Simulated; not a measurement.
What does the program print for the nuclei with this input?

The cell is a Materials Project structure (computed, not necessarily an observed phase), taken as it stands.

```yaml
crystal:
  lattice:
    - [1.9496357324, -5.1993838396, 0.0]
    - [1.9496357324, 5.1993838396, 0.0]
    - [0.0, 0.0, 10.39362921]
  atoms:
    - { symbol: Nb, position: [0.86917183, 0.13082817, 0.94025594] }
    - { symbol: Nb, position: [0.86917183, 0.13082817, 0.55974406] }
    - { symbol: Nb, position: [0.79771981, 0.20228019, 0.25] }
    - { symbol: Nb, position: [0.20228019, 0.79771981, 0.75] }
    - { symbol: Nb, position: [0.13082817, 0.86917183, 0.05974406] }
    - { symbol: Nb, position: [0.13082817, 0.86917183, 0.44025594] }
    - { symbol: "N", position: [0.69121402, 0.30878598, 0.42544992] }
    - { symbol: "N", position: [0.95260278, 0.04739722, 0.11962194] }
    - { symbol: "N", position: [0.95260278, 0.04739722, 0.38037806] }
    - { symbol: "N", position: [0.69121402, 0.30878598, 0.07455008] }
    - { symbol: "N", position: [0.76452702, 0.23547298, 0.75] }
    - { symbol: "N", position: [0.04739722, 0.95260278, 0.88037806] }
    - { symbol: "N", position: [0.30878598, 0.69121402, 0.57455008] }
    - { symbol: "N", position: [0.30878598, 0.69121402, 0.92544992] }
    - { symbol: "N", position: [0.23547298, 0.76452702, 0.25] }
    - { symbol: "N", position: [0.04739722, 0.95260278, 0.61962194] }
kpoints:
  mp_grid: { grid: [8, 8, 3] }
scf:
  occupations: { method: fermi_dirac, width: 0.02 }
hamiltonian:
  xc: r2scan
  pseudopotentials: { kind: paw, frozen_core: stored }
output:
  forces: true
  stress: true
  populations: true
  efg: { quadrupole_moments_barn: { Nb: -0.32, "N": 0.02044 } }
  write_density: true
  write_potential: true
  elf: true
  volumetric_format: npy
```

```sh
dft run input.yaml --threads 1 --pin off --max-ram 3072MiB --backend cpu --events-out ev --progress --plain --runs-dir out
```

Of the output, the block on the nuclei alone is shown; the set-up, the SCF iterations, energies, forces and stress are cut. One atom of each set with nearly equal values is shown.

```
--- PAW observables at the nuclei: V_zz in 10²¹ V/m², potentials from the cell's mean, atoms counted from 1 ---
  atom   1  Nb V_zz =    +3.757371   η = 0.7274   by run symmetry: allowed   C_q = -29.0729 MHz
            electrostatic potential = -6135.206150 V   contact ρ = none
  atom   3  Nb V_zz =    +3.740056   η = 0.8871   by run symmetry: allowed   C_q = -28.9389 MHz
            electrostatic potential = -6134.876704 V   contact ρ = none
  atom   7  N  V_zz =    +0.492189   η = 0.6116   by run symmetry: allowed   C_q = +0.2433 MHz
            electrostatic potential = -518.726539 V   contact ρ = none
  atom   8  N  V_zz =    -2.573208   η = 0.4964   by run symmetry: allowed   C_q = -1.2718 MHz
            electrostatic potential = -518.839262 V   contact ρ = none
  atom  11  N  V_zz =    +0.915104   η = 0.7989   by run symmetry: allowed   C_q = +0.4523 MHz
            electrostatic potential = -518.588580 V   contact ρ = none
```

Hardware: 1 thread of AMD EPYC 9R45 (Zen 5) (x86_64; 16 cores open to the job, memory cap 3.0 GiB, no GPU), a shared host with a load of 0.2 a core. Wall time 35 s, CPU time 35 s, peak memory 1.5 GiB.

At this cell the r2SCAN pressure is -6 GPa, so with r2SCAN the cell would shrink if it were relaxed. The entry's cell may itself be off. The largest force is 0.4 eV/Å, so the atoms aren't at the calculated equilibrium and relaxing them would move these values. Without spin–orbit coupling (the program notes it for Nb) the gradients can shift by some per cent, and by up to a factor of two, as the program warns.
